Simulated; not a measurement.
# Sn: a faulty run and its cure

Someone meant to compute Sn with PBE, plane waves and PAW and wrote this input.

```yaml
crystal:
  lattice:
    - [-1.59075, 1.59075, 2.91565]
    - [1.59075, -1.59075, 2.91565]
    - [1.59075, 1.59075, -2.91565]
  atoms:
    - { symbol: Sn, position: [0.0, 0.0, 0.0] }
basis:
  ecutwfc: 420
kpoints:
  mp_grid: { grid: [18, 18, 18] }
hamiltonian:
  xc: pbe
  hubbard: { sites: [{ species: Fe, l: d, u_eff: 4.0 }] }
scf:
  occupations: { method: gaussian, width: 0.1 }
output:
  forces: true
  stress: true
  eigenvalues: true
```

Command:

```bash
dft run input.yaml --threads 1 --pin off --max-ram 2560MiB --backend cpu --events-out ev --progress --plain --runs-dir out
```

From the log:

```text
Error: inconsistent input (hamiltonian.hubbard.sites[].species, crystal.atoms): hamiltonian.hubbard: Fe is not a species of this cell
```

Task: Name the fault and the cure.

Result: The fault is a Hubbard U on a species that isn't in the cell. The entry names no atom of the cell. The cure is the entry removed.

Fix:

```diff
 hamiltonian:
-  hubbard: { sites: [{ species: Fe, l: d, u_eff: 4.0 }] }
```

With the mended input the run converges and gives a pressure of -1.63 GPa, no gap.

The mended run took 10 s on 1 thread of Intel(R) Xeon(R) Processor @ 2.70GHz, with other jobs on the host, peak memory 0.46 GiB.

This form isn't the element's structure at ambient conditions.